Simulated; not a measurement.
Cu in its lowest state found on the top face of a (010) slab of ZrSi2 (Cmcm (No. 63)), 10 planes, outer planes Zr (top) and Si (bottom); 1 a cell of 13.44 Å², its atoms last:

```yaml
crystal:
  lattice:
    - [3.65677, 0.00000, 0.00000]
    - [0.00000, 3.67426, 0.00000]
    - [0.00000, 0.00000, 31.45310]
  atoms:
    - { symbol: Si, position: [0.25000, 0.50000, 0.27024] }
    - { symbol: Si, position: [0.75000, 0.00000, 0.27046] }
    - { symbol: Zr, position: [0.75000, 0.50000, 0.33763] }
    - { symbol: Si, position: [0.25000, 0.00000, 0.36114] }
    - { symbol: Si, position: [0.75000, 0.00000, 0.41111] }
    - { symbol: Zr, position: [0.25000, 0.50000, 0.43462] }
    - { symbol: Si, position: [0.25017, 0.99990, 0.50196] }
    - { symbol: Si, position: [0.74999, 0.49976, 0.50198] }
    - { symbol: Zr, position: [0.75033, 0.99953, 0.56904] }
    - { symbol: Si, position: [0.25005, 0.49957, 0.59391] }
    - { symbol: Si, position: [0.74972, 0.49886, 0.64211] }
    - { symbol: Zr, position: [0.24935, 0.99898, 0.66614] }
    - { symbol: Cu, position: [0.74632, 0.50020, 0.71300] }
```

Computed with an electronic-structure code, DFT PBEsol, scalar-relativistic, plane waves, PAW. Settings: cutoff 420 eV, Γ-centred mesh 8×8×1 on the computed 13-atom cell, Gaussian smearing of 0.10 eV; no spin polarisation. The cell repeats along c with a dipole correction in the vacuum.

The clean top face has a work function of 3.39 eV. Adsorption changes the slab's dipole along +c by Δp = -0.0923 e·Å a cell (-0.44 D an adsorbate).

Question: What change of work function does the Helmholtz equation give?

Answer: A sheet of dipoles makes a step in an electron's potential energy of −e·Δp/(ε0·A), and e/ε0 = 180.95 eV·Å for Δp in e·Å: −180.95 × (-0.0923)/13.44 = +1.24 eV. This is the change of φ(top) − φ(bottom). If the bottom face is unmoved, φ(top) becomes 4.63 eV.

Question: How does that compare with the calculation?

Answer: φ(top) changes by +1.24 eV and φ(bottom) by 0.00 eV, so their difference changes by +1.24 eV. The bottom face hardly moves.

Question: What does the sign say about the electrons?

Answer: The change of dipole points into the surface (negative end outward), so the work function rises. Electrons gather on the vacuum side. Δp also holds the adsorbate's own dipole and the moves of the surface atoms, so it isn't a charge transfer alone.

Wall times, where recorded: PBEsol single point, 54 s on one thread (processor not recorded); PBEsol relaxation (4 runs, 12 to 13 atoms), 2.7 to 13 min each on one thread of Intel Xeon 6975P-C (Granite Rapids); PBEsol cell relaxation (6 atoms), 9 min on one thread of Intel Xeon at 2.5 GHz (Skylake/Cascade Lake). Launch command of the longest: `dft run input.yaml --threads 1 --pin off --max-ram 2560MiB --backend cpu --events-out ev --progress --plain --runs-dir out`. This isn't a like-for-like benchmark. Some hosts were shared, so the times are rough. The program was a development build.
